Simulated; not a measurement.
**CaAl2O4 — 27Al NMR of the central transition**

Cell: a computed structure from the Materials Project (it need not be an observed phase), taken as it stands.

Space group P6_3 (No. 173); a = 8.8360, c = 8.2026 Å, γ = 120.00°.

```
site  Wyckoff  site symmetry       x       y       z
 Ca1       2a            3..  0.0000  0.0000  0.7263
 Ca3       2b            3..  0.6667  0.3333  0.2369
 Ca4       2b            3..  0.6667  0.3333  0.8042
 Al7       6c              1  0.3431  0.3150  0.5442
 Al8       6c              1  0.9791  0.6609  0.9368
 O19       6c              1  0.5828  0.7922  0.9100
 O20       6c              1  0.4476  0.5457  0.5192
 O21       6c              1  0.2641  0.8790  0.2413
 O23       6c              1  0.8866  0.1123  0.0354
```

One atom of each set is listed.

Method: Kohn–Sham DFT, r2SCAN, plane waves and PAW, scalar-relativistic, 500 eV cutoff, Γ-centred 3×3×3 k-points, Fermi–Dirac smearing 0.02 eV.

27Al has I = 5/2 and Q = 146.6 mb (Pyykkö 2018); at 16.4 T its Larmor frequency is ν₀ = 182.1 MHz. Only the quadrupole interaction is simulated: positions count from each site's isotropic chemical shift, and J coupling is left out, as are shift anisotropy and dipolar coupling, which fast spinning averages.

The Al sites: Al7 (6 atoms; 4 O at 1.77–1.78 Å); Al8 (6 atoms; 4 O at 1.77–1.79 Å).

Fitted components of the simulated spectrum:

```
component  |C_Q| (MHz)     η
        A         1.90  0.22
        B         3.23  0.36
```

Task: Which site most likely gives which component?

Result: By the calculation, A is Al7, B is Al8. Like point charges on the first shell alone (each adding as 1/d³) would give the same order.

The largest force is 0.3 eV/Å, so the atoms aren't at the calculated equilibrium and relaxing them would move these values. With these PAW files V_zz is typically within 2 to 3 % of all-electron values, but misses above 10 % occur on Al.

The run behind this (42 atoms in its input) took 2.6 min on one thread of Intel Xeon Platinum 8259CL (Skylake/Cascade Lake). Launch command: `dft run input.yaml --threads 1 --pin off --max-ram 2560MiB --backend cpu --events-out ev --progress --plain --runs-dir out`. The host was shared with other jobs. The program was a development build.
